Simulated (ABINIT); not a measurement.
# LiO (P4/mmm) in ABINIT: reference runs

Reference runs on LiO: the cell as given and a disturbed copy.

All numbers are computed with ABINIT 10.8.3 (patched build); they aren't measurements. Logs are shortened: lines on timing, memory, paths and dates and some standing lists are left out, and cuts for length are marked. The log counts tension as positive stress, the text compression.

## 1. Starting point

The structure is tetragonal, space group P4/mmm (No. 123). Conventional cell: a = 2.672 Å, b = 2.672 Å, c = 2.132 Å, α = 90.00°, β = 90.00°, γ = 90.00°. O (site symmetry 4/mmm) is surrounded by 2 O at 2.13 Å and 8 Li at 2.17 Å. Around Li (site symmetry 4/mmm) lie 2 Li at 2.13 Å and 8 O at 2.17 Å.

The cell comes from a database or a generator and needn't be the stable form of this composition.

## 2. Single point, PBE

File run.abi:

```
# Pseudopotentials
pp_dirpath "./"
pseudos "O.GGA_PBE-JTH.xml, Li.GGA_PBE-JTH.xml"

# Structure
structure "poscar:POSCAR"
natom 2

# Plane-wave basis
ecut 23.0
pawecutdg 45.0
pawxcdev 0

# k points
kptopt 1
ngkpt 10 10 12
nshiftk 1
shiftk 0.0 0.0 0.0

# Exchange and correlation
ixc 11

# Bands and occupations
nband 9
occopt 3
tsmear 0.00183747

# SCF cycle
nstep 100
tolvrs 1.0e-9

# Output
iomode 3
prtwf 0
prteig 0
prtebands 0
enunit 2
prtden 1
prtvha 1
prtvclmb 1
prtpot 1
```

File POSCAR:

```
LiO
1.0
    2.6716060000      0.0000000000      0.0000000000
    0.0000000000      2.6716060000      0.0000000000
    0.0000000000      0.0000000000      2.1318820000
O Li
1 1
Direct
    0.5000000000      0.5000000000      0.5000000000  O
    0.0000000000      0.0000000000      0.0000000000  Li
```

Potentials or basis: JTH PAW PBE v2.0.

The run is started by

```console
> abinit run.abi > log 2>&1
```

run.abo:

```text
.Version 10.8.3 of ABINIT
 Symmetries : space group P4/m m m (#123); Bravais tP (primitive tetrag.)
================================================================================
 Values of the parameters that define the memory need of the present run
     intxc =       0    ionmov =       0      iscf =      17    lmnmax =       9
     lnmax =       5     mgfft =      24  mpssoang =       2    mqgrid =    3001
     natom =       2  nloc_mem =       2    nspden =       1   nspinor =       1
    nsppol =       1      nsym =      16    n1xccc =       1    ntypat =       2
    occopt =       3   xclevel =       2
       mpw =         560          nfft =       10368          nkpt =         147
 PAW method is used; the additional fine FFT grid is defined by:
   mgfftf=        32    nfftf =     27648
================================================================================
================================================================================

--------------------------------------------------------------------------------
------------- Echo of variables that govern the present computation ------------
--------------------------------------------------------------------------------
 -outvars: echo values of preprocessed input variables --------
            acell      1.0000000000E+00  1.0000000000E+00  1.0000000000E+00 Bohr
              amu      1.59994000E+01  6.94100000E+00
             ecut      2.30000000E+01 Hartree
           enunit           2
                       outvar_i_n : Printing only first  50 k-points.
              ixc          11
                       outvar_i_n : Printing only first  50 k-points.
         kptrlatt       10    0    0      0   10    0      0    0   12
          kptrlen      4.83440774E+01
            natom           2
            nband           9
            ngfft          24      24      18
          ngfftdg          32      32      27
             nkpt         147
            nstep         100
             nsym          16
           ntypat           2
                       prtocc : prtvol=0, do not print more k-points.
           occopt           3
        pawecutdg      4.50000000E+01 Hartree
         pawxcdev           0
        prtebands           0
           prteig           0
           prtpot           1
         prtvclmb           1
           prtvha           1
            prtwf           0
            rprim      5.0486036563E+00  0.0000000000E+00  0.0000000000E+00
                       0.0000000000E+00  5.0486036563E+00  0.0000000000E+00
                       0.0000000000E+00  0.0000000000E+00  4.0286731128E+00
          spgroup         123
           tolvrs      1.00000000E-09
           tsmear      1.83747000E-03 Hartree
            typat      1  2
           useylm           1
                       outvars : Printing only first  50 k-points.
           xangst      1.3358030000E+00  1.3358030000E+00  1.0659410000E+00
                       0.0000000000E+00  0.0000000000E+00  0.0000000000E+00
[... 137 lines left out ...]

 cartesian forces (hartree/bohr) at end:
    1     -0.00000000000000    -0.00000000000000    -0.00000000000000
    2     -0.00000000000000    -0.00000000000000    -0.00000000000000
 frms,max,avg= 0.0000000E+00 0.0000000E+00   0.000E+00  0.000E+00  0.000E+00 h/b

 cartesian forces (eV/Angstrom) at end:
    1     -0.00000000000000    -0.00000000000000    -0.00000000000000
    2     -0.00000000000000    -0.00000000000000    -0.00000000000000
 frms,max,avg= 0.0000000E+00 0.0000000E+00   0.000E+00  0.000E+00  0.000E+00 e/A
 length scales=  1.000000000000  1.000000000000  1.000000000000 bohr
              =  0.529177210544  0.529177210544  0.529177210544 angstroms
 Fermi (or HOMO) energy (hartree) =   0.06550   Average Vxc (hartree)=  -0.38323
 Eigenvalues (hartree) for nkpt= 147  k points:
 kpt#   1, nband=  9, wtk=  0.00083, kpt=  0.0000  0.0000  0.0000 (reduced coord)
  -1.54481   -0.60950    0.01673    0.01673    0.13300    0.37736    0.60975    0.76111
   0.76111
      occupation numbers for kpt#   1
   2.00000    2.00000    2.00000    2.00000    0.00000    0.00000    0.00000    0.00000
   0.00000
 prteigrs : prtvol=0 or 1, do not print more k-points.

 Fermi (or HOMO) energy (eV) =   1.78239   Average Vxc (eV)= -10.42835
 Eigenvalues (   eV  ) for nkpt= 147  k points:
 kpt#   1, nband=  9, wtk=  0.00083, kpt=  0.0000  0.0000  0.0000 (reduced coord)
 -42.03650  -16.58528    0.45522    0.45522    3.61912   10.26843   16.59223   20.71096
  20.71096
 prteigrs : prtvol=0 or 1, do not print more k-points.

--- !EnergyTerms
iteration_state     : {dtset: 1, }
comment             : Components of total free energy in Hartree
kinetic             :  9.06451780907042E+00
hartree             :  4.46255248609669E+00
xc                  : -3.59341492735390E+00
Ewald energy        : -1.66361057285415E+01
psp_core            :  9.04082630944295E-01
local_psp           : -1.49459500162597E+01
PAW spherical_terms : -2.92364003235850E+00
internal            : -2.36679577784022E+01
'-kT*entropy'       : -3.39674052662341E-04
total_energy        : -2.36682974524548E+01
total_energy_eV     : -6.44047183763516E+02
...

--- !EnergyTermsDC
iteration_state     : {dtset: 1, }
comment             : '"Double-counting" decomposition of free energy'
band_energy         : -4.28974775658238E+00
Ewald energy        : -1.66361057285415E+01
psp_core            :  9.04082630944295E-01
xc_dc               : -3.39719197175278E+00
PAW spherical_terms : -2.48995858888788E-01
internal            : -2.36679586848211E+01
'-kT*entropy'       : -3.39674052662341E-04
total_energy_dc     : -2.36682983588738E+01
total_energy_dc_eV  : -6.44047208428433E+02
...

--- !EnergyTermsWithPAWCore
iteration_state     : {dtset: 1, }
comment             : 'Components of total free energy, including PAW core contributions'
Total energy        : -8.27804023005355E+01
Total energy DC     : -8.27804032069545E+01
Total energy (eV)   : -2.25256950059757E+03
Total energy DC (eV): -2.25256952526248E+03
...

 Cartesian components of stress tensor (hartree/bohr^3)
  sigma(1 1)=  4.21262828E-08  sigma(3 2)=  0.00000000E+00
  sigma(2 2)=  4.21262828E-08  sigma(3 1)=  0.00000000E+00
  sigma(3 3)=  1.86313173E-04  sigma(2 1)=  0.00000000E+00

-Cartesian components of stress tensor (GPa)         [Pressure= -1.8280E+00 GPa]
- sigma(1 1)=  1.23939803E-03  sigma(3 2)=  0.00000000E+00
- sigma(2 2)=  1.23939803E-03  sigma(3 1)=  0.00000000E+00
- sigma(3 3)=  5.48152280E+00  sigma(2 1)=  0.00000000E+00

== END DATASET(S) ==============================================================
================================================================================

 -outvars: echo values of variables after computation  --------
            acell      1.0000000000E+00  1.0000000000E+00  1.0000000000E+00 Bohr
           etotal     -2.3668298359E+01
            fcart     -0.0000000000E+00 -0.0000000000E+00 -0.0000000000E+00
                      -0.0000000000E+00 -0.0000000000E+00 -0.0000000000E+00
            rprim      5.0486036563E+00  0.0000000000E+00  0.0000000000E+00
                       0.0000000000E+00  5.0486036563E+00  0.0000000000E+00
                       0.0000000000E+00  0.0000000000E+00  4.0286731128E+00
           strten      4.2126282823E-08  4.2126282823E-08  1.8631317302E-04
                       0.0000000000E+00  0.0000000000E+00  0.0000000000E+00
           xangst      1.3358030000E+00  1.3358030000E+00  1.0659410000E+00
                       0.0000000000E+00  0.0000000000E+00  0.0000000000E+00
             xred      5.0000000000E-01  5.0000000000E-01  5.0000000000E-01
                       0.0000000000E+00  0.0000000000E+00  0.0000000000E+00
 Calculation completed.
```

It took 12 s on 1 thread of Intel Xeon Platinum 8488C (Sapphire Rapids), shared host; peak memory 0.11 GiB.

What came out:

| Item | Value |
| --- | --- |
| Free energy | -644.0472 eV |
| Pressure | -1.8 GPa |
| Band gap on the k mesh | none (metal or under the smearing width) |
| Valence electrons inside the program's atomic spheres | O 4.41; Li 2.09 |

Caveat: an odd number of electrons without spin polarisation forces a metal; a magnetic or distorted state may lie lower.

## 3. Single point, PBE

File run.py:

```python
import json, os
import numpy as np
from ase.units import GPa
from ase.calculators.abinit import Abinit, AbinitProfile
from ase.io import read

atoms = read('LiO.xyz')

profile = AbinitProfile(command='abinit', pp_paths=[os.path.abspath('pseudos')])
params = dict(
    pps='pawxml', xc='PBE',
    ecut=625.8619,
    pawecutdg=1224.5124,
    pawxcdev=0,
    kptopt=1,
    ngkpt=[10, 10, 12],
    nshiftk=1,
    shiftk=[0.0, 0.0, 0.0],
    ixc=11,
    nband=9,
    occopt=3,
    tsmear=0.05,
    nstep=100,
    tolvrs=1e-09,
    prtwf=0,
    prtden=0,
)

atoms.calc = Abinit(profile=profile, directory='run', **params)
energy = atoms.get_potential_energy()
forces = atoms.get_forces()
stress = atoms.get_stress()
print(f'energy {energy:.6f} eV')
print('forces (eV/A)')
print(np.round(forces, 5))
print('stress (GPa, Voigt, tension positive)', np.round(stress / GPa, 4))
json.dump(dict(energy=energy, forces=forces.tolist(), stress=stress.tolist(), cell=atoms.cell.tolist(), frac=atoms.get_scaled_positions(wrap=False).tolist()), open('results.json', 'w'))
```

File LiO.xyz:

```xyz
2
Lattice="2.6716060000 0.0000000000 0.0000000000 0.0000000000 2.6716060000 0.0000000000 0.0000000000 0.0000000000 2.1318820000" Properties=species:S:1:pos:R:3 pbc="T T T"
O      1.3358030000      1.3358030000      1.0659410000
Li     0.0000000000      0.0000000000      0.0000000000
```

Potentials or basis: JTH PAW PBE v2.0.

The run is started by

```console
> python run.py
```

Standard output:

```text
energy -644.047184 eV
forces (eV/A)
[[-0. -0. -0.]
 [-0. -0. -0.]]
stress (GPa, Voigt, tension positive) [1.2000e-03 1.2000e-03 5.4815e+00 0.0000e+00 0.0000e+00 0.0000e+00]
```

abinit.in:

```text
ecut 625.8619 eV
ixc 11
kptopt 1
natom 2
nband 9
ngkpt
10 10 12
nshiftk 1
nsppol 1
nstep 100
occopt 3
pawecutdg 1224.5124 eV
pawxcdev 0
prtden 0
prtwf 0
shiftk
0.0 0.0 0.0
tolvrs 1e-09
tsmear 0.05 eV
#Definition of the unit cell
acell
1.00000000000000 1.00000000000000 1.00000000000000 Angstrom
rprim
2.67160600000000 0.00000000000000 0.00000000000000
0.00000000000000 2.67160600000000 0.00000000000000
0.00000000000000 0.00000000000000 2.13188200000000
chkprim 0 # Allow non-primitive cells
#Definition of the atom types
ntypat 2
znucl 3 8
#Enumerate different atomic species
typat
 2 1
pseudos "./pseudos/Li.GGA_PBE-JTH.xml,
./pseudos/O.GGA_PBE-JTH.xml"
#Definition of the atoms
xcart
2.52430182807135 2.52430182807135 2.01433655630074
0.00000000000000 0.00000000000000 0.00000000000000
chkexit 1 # abinit.exit file in the running directory terminates after the current SCF
```

abinit.abo:

```text
.Version 10.8.3 of ABINIT
 Symmetries : space group P4/m m m (#123); Bravais tP (primitive tetrag.)
================================================================================
 Values of the parameters that define the memory need of the present run
     intxc =       0    ionmov =       0      iscf =      17    lmnmax =       9
     lnmax =       5     mgfft =      24  mpssoang =       2    mqgrid =    3001
     natom =       2  nloc_mem =       2    nspden =       1   nspinor =       1
    nsppol =       1      nsym =      16    n1xccc =       1    ntypat =       2
    occopt =       3   xclevel =       2
       mpw =         560          nfft =       10368          nkpt =         147
 PAW method is used; the additional fine FFT grid is defined by:
   mgfftf=        32    nfftf =     27648
================================================================================
================================================================================

--------------------------------------------------------------------------------
------------- Echo of variables that govern the present computation ------------
--------------------------------------------------------------------------------
 -outvars: echo values of preprocessed input variables --------
            acell      1.8897261259E+00  1.8897261259E+00  1.8897261259E+00 Bohr
              amu      6.94100000E+00  1.59994000E+01
          chkexit           1
          chkprim           0
             ecut      2.30000006E+01 Hartree
                       outvar_i_n : Printing only first  50 k-points.
              ixc          11
[... 211 lines left out ...]
internal            : -2.36679586855573E+01
'-kT*entropy'       : -3.39672597103705E-04
total_energy_dc     : -2.36682983581544E+01
total_energy_dc_eV  : -6.44047208408859E+02
...

--- !EnergyTermsWithPAWCore
iteration_state     : {dtset: 1, }
comment             : 'Components of total free energy, including PAW core contributions'
Total energy        : -8.27804022998952E+01
Total energy DC     : -8.27804032062351E+01
Total energy (eV)   : -2.25256950058014E+03
Total energy DC (eV): -2.25256952524291E+03
...

 Cartesian components of stress tensor (hartree/bohr^3)
  sigma(1 1)=  4.21197431E-08  sigma(3 2)=  0.00000000E+00
  sigma(2 2)=  4.21197431E-08  sigma(3 1)=  0.00000000E+00
  sigma(3 3)=  1.86313221E-04  sigma(2 1)=  0.00000000E+00

-Cartesian components of stress tensor (GPa)         [Pressure= -1.8280E+00 GPa]
- sigma(1 1)=  1.23920563E-03  sigma(3 2)=  0.00000000E+00
- sigma(2 2)=  1.23920563E-03  sigma(3 1)=  0.00000000E+00
- sigma(3 3)=  5.48152421E+00  sigma(2 1)=  0.00000000E+00

== END DATASET(S) ==============================================================
================================================================================

 -outvars: echo values of variables after computation  --------
            acell      1.8897261259E+00  1.8897261259E+00  1.8897261259E+00 Bohr
           etotal     -2.3668298358E+01
            fcart     -0.0000000000E+00 -0.0000000000E+00 -0.0000000000E+00
                      -0.0000000000E+00 -0.0000000000E+00 -0.0000000000E+00
            rprim      2.6716060000E+00  0.0000000000E+00  0.0000000000E+00
                       0.0000000000E+00  2.6716060000E+00  0.0000000000E+00
                       0.0000000000E+00  0.0000000000E+00  2.1318820000E+00
           strten      4.2119743098E-08  4.2119743098E-08  1.8631322085E-04
                       0.0000000000E+00  0.0000000000E+00  0.0000000000E+00
           xangst      1.3358029999E+00  1.3358029999E+00  1.0659410000E+00
                      -5.0083125194E-11 -5.0083125194E-11 -3.9967702049E-11
             xred      4.9999999998E-01  4.9999999998E-01  4.9999999998E-01
                      -1.8746448838E-11 -1.8746448838E-11 -1.8747614572E-11
 Calculation completed.
```

Wall time 13 s (1 thread of Intel Xeon Platinum 8488C (Sapphire Rapids), shared host); peak memory 0.1 GiB.

What came out:

```yaml
Free_energy: -644.0472 eV
Pressure: -1.8 GPa
Band_gap_on_the_k_mesh: none (metal or under the smearing width)
Valence_electrons_inside_the_program's_atomic_spheres: O 4.41; Li 2.09
```

Levels at points of the mesh, in eV from the Fermi level:
| k point | band 1 | band 2 | band 3 | band 4 | band 5 | band 6 | band 7 | band 8 | band 9 |
| --- | --- | --- | --- | --- | --- | --- | --- | --- | --- |
| (0.00, 0.00, 0.00) | -43.82 | -18.37 | -1.33 | -1.33 | 1.84 | 8.49 | 14.81 | 18.93 | 18.93 |
| (0.50, 0.00, 0.00) | -43.78 | -17.84 | -4.63 | -0.72 | 2.05 | 9.40 | 14.33 | 15.84 | 24.97 |
| (0.50, 0.50, 0.00) | -43.75 | -17.05 | -4.54 | -4.54 | 2.22 | 11.35 | 14.30 | 14.30 | 24.10 |
| (0.00, 0.00, 0.50) | -43.61 | -15.98 | -5.38 | 0.24 | 0.24 | 8.56 | 16.64 | 18.52 | 18.52 |
| (0.50, 0.00, 0.50) | -43.58 | -15.28 | -5.05 | -2.95 | 0.54 | 12.42 | 12.78 | 15.31 | 19.11 |
| (0.50, 0.50, 0.50) | -43.56 | -14.74 | -4.17 | -1.78 | -1.78 | 8.97 | 10.42 | 10.42 | 24.18 |

Caveat: an odd number of electrons without spin polarisation forces a metal; a magnetic or distorted state may lie lower.

## 4. Single point, PBE (atoms moved at random, drawn with an rms of 0.05 Å)

File run.abi:

```
pp_dirpath "./"
pseudos "O.GGA_PBE-JTH.xml, Li.GGA_PBE-JTH.xml"

acell 3*1.0
rprim
     5.0486036529     0.0000000000     0.0000000000
     0.0000000000     5.0486036529     0.0000000000
     0.0000000000     0.0000000000     4.0286731100
ntypat 2
znucl 8 3
natom 2
typat 1 2
xcart
     1.3426850571     1.3010828084     1.0536464365
     0.0386314228     0.0437769359    -0.0383248427 Angstrom
chkprim 0
chksymtnons 0
tolsym 1.0e-6

ecut 23.0
pawecutdg 45.0
pawxcdev 0

kptopt 1
ngkpt 10 10 12
nshiftk 1
shiftk 0.0 0.0 0.0

ixc 11

nband 9
occopt 3
tsmear 0.00183747

nstep 100
tolvrs 1.0e-9

iomode 3
prtwf 0
prteig 0
prtebands 0
enunit 2
prtden 1
prtvha 1
prtvclmb 1
prtpot 1
```

The run is started by

```console
> abinit run.abi > log 2>&1
```

Run time: 45 s. Hardware: 1 thread of Intel Xeon Platinum 8488C (Sapphire Rapids), shared host; peak memory 0.17 GiB.

It converged, with:

* Free energy: -644.0418 eV
* Pressure: -1.5 GPa
* Largest force: 0.130 eV/Å
* Band gap on the k mesh: none (metal or under the smearing width)
* Valence electrons inside the program's atomic spheres: O 4.40; Li 2.10

Forces on the atoms (eV/Å):
```
O    0.053  0.115 -0.027
Li  -0.053 -0.115  0.027
```

Stress tensor (GPa, compression positive):
```
 0.52  0.31 -0.06
 0.31  0.37 -0.14
-0.06 -0.14 -5.30
```

Levels at points of the mesh, in eV from the Fermi level:
| k point | band 1 | band 2 | band 3 | band 4 | band 5 | band 6 | band 7 | band 8 |
| --- | --- | --- | --- | --- | --- | --- | --- | --- |
| (0.00, 0.00, 0.00) | -43.80 | -18.36 | -1.33 | -1.31 | 1.84 | 8.46 | 14.74 | 18.99 |
| (0.50, 0.00, 0.00) | -43.76 | -17.84 | -4.62 | -0.72 | 2.05 | 9.44 | 14.10 | 16.16 |
| (0.00, 0.50, 0.00) | -43.76 | -17.83 | -4.62 | -0.72 | 2.05 | 9.40 | 14.32 | 15.93 |
| (0.50, 0.50, 0.00) | -43.73 | -17.05 | -4.54 | -4.53 | 2.22 | 11.18 | 14.32 | 14.54 |
| (0.00, 0.00, 0.50) | -43.59 | -15.98 | -5.38 | 0.24 | 0.24 | 8.60 | 16.47 | 18.53 |
| (0.50, 0.00, 0.50) | -43.56 | -15.28 | -5.06 | -2.95 | 0.55 | 12.31 | 12.93 | 15.37 |
| (0.00, 0.50, 0.50) | -43.56 | -15.29 | -5.05 | -2.94 | 0.54 | 12.27 | 12.83 | 15.50 |
| (0.50, 0.50, 0.50) | -43.54 | -14.74 | -4.18 | -1.80 | -1.78 | 9.02 | 10.44 | 10.47 |

Caveat: an odd number of electrons without spin polarisation forces a metal; a magnetic or distorted state may lie lower.
